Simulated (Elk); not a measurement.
Doping YSe through the nuclear charge of Se

The nuclei carry fractional charges, and the cell as many electrons: an alchemical model of alloying.

The cell is held:

```
cell (Å)
  0.0000 2.8515 2.8515
  2.8515 0.0000 2.8515
  2.8515 2.8515 0.0000
atom  nuclear charge  fractional position
  1  39.00  0.5000 0.5000 0.5000
  2  34.00  0.0000 0.0000 0.0000
```

The cell is entry 1538958 of the Crystallography Open Database, unrelaxed.

All numbers are PBEsol results (scalar-relativistic) from Elk 11.2.3 (with local patches), with a Γ-centred 10×10×10 k mesh, Fermi–Dirac smearing of 0.054 eV, R·Kmax = 7.5, lmax = 8, sphere radii Y 2.66, Se 2.45 bohr, no spin polarisation. Methods: all-electron APW+lo with Dirac cores.

Elk's basis wasn't converged run by run.

Atom 2 changes charge, and the electrons follow. A fractional atom takes the basis of the next heavier element. The Y 3d5/2 level counts as depth below the Fermi level (valence top where gapped). N(EF) comes from the interpolated density of states, gaps from the mesh and a band path.

```
                               charges  gap (eV)  N(EF), interpolated DOS (states/eV/atom)  sphere electrons − Z, atom 2  interstitial electrons  Y 3d5/2 (eV)
                         33.60 (As–Se)      0.00                                      0.35                        -1.174                   3.207             ?
                         33.70 (As–Se)      0.00                                      0.39                        -1.176                   3.204        145.49
                            34.00 (Se)      0.00                                      0.52                        -1.184                   3.191        145.73
host + -0.30 e on a uniform background      0.00                                      0.39                        -1.231                   3.044        145.56
```

Task: Fill in "Y 3d5/2 (eV)" for the row "33.60 (As–Se)".

Result: 145.41.

Task: Test the rigid-band picture on the row 33.70 (As–Se).

Result: It removes 0.30 electrons a cell. With a mean N(EF) of 0.91 states/eV a cell, rigid bands would move the Fermi level by -0.33 eV. The Y 3d5/2 level deepens by -0.24 eV. The two needn't agree, since the added charge also shifts the potential at the watched atom.

Cost: 4 timed runs behind this (inputs of 2 atoms) took 22 s of wall time each, on one thread of Arm Neoverse V1. Launch command: `OMP_NUM_THREADS=1 elk`. The machines were shared, so the times are rough.
